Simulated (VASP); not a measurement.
# ScCuO2: single point with PBE

The system is ScCuO2.

```
Cu Sc O
1.0
     1.60775    0.92823    5.69633
    -1.60775    0.92823    5.69633
     0.00000   -1.85647    5.69633
Cu Sc O
1 1 2
Cartesian
  0.0000 0.0000 0.0000
  0.0000 0.0000 8.5445
  0.0000 0.0000 15.2912
  0.0000 0.0000 1.7978
```

| Property | Result |
| --- | --- |
| Program | VASP 6.6.1 |
| Task | single point |
| Functional | PBE |
| Potentials or basis | VASP PAW PBE potentials, release 64 (Cu_GW, Sc_sv_GW, O_GW) |
| Cutoff | 500 eV |
| k mesh | 5 × 5 × 5 |
| Occupations | gaussian, width 0.02 eV |
| Spin | no spin polarisation |
| Further INCAR settings | ALGO = Fast; EDIFF = 1e-06; NBANDS = 25 |

```
Pressure               : 2.2 GPa
Largest force          : 0.909 eV/Å
Band gap on the k mesh : 2.27 eV, indirect (least direct gap 2.51 eV)
```

Forces on the atoms (eV/Å):
```
Cu   0.000  0.000  0.000
Sc   0.000  0.000  0.000
O    0.000  0.000 -0.909
O    0.000  0.000  0.909
```

Stress tensor (GPa, compression positive):
```
0.66 0.00 0.00
0.00 0.66 0.00
0.00 0.00 5.27
```

Levels at points of the mesh, in eV from the valence-band top:
```
           k point  band 15  band 16  band 17  band 18  band 19  band 20
(0.00, 0.00, 0.00)    -1.29    -0.89    -0.89     2.60     3.28     3.28
```

Wall time 3.2 min on 1 thread of Intel(R) Xeon(R) Platinum 8488C (Sapphire Rapids), with other jobs on the host, peak memory 0.36 GiB.

Caveat: the k mesh is coarse (spacing up to 0.46 Å⁻¹), so the values aren't converged; the cutoff is under 1.25 times the usual one of these potentials, so pressure, stress and relaxed cells hold a basis-set (Pulay) error; an odd mesh through Γ misses points on the zone boundary, where band edges often lie.
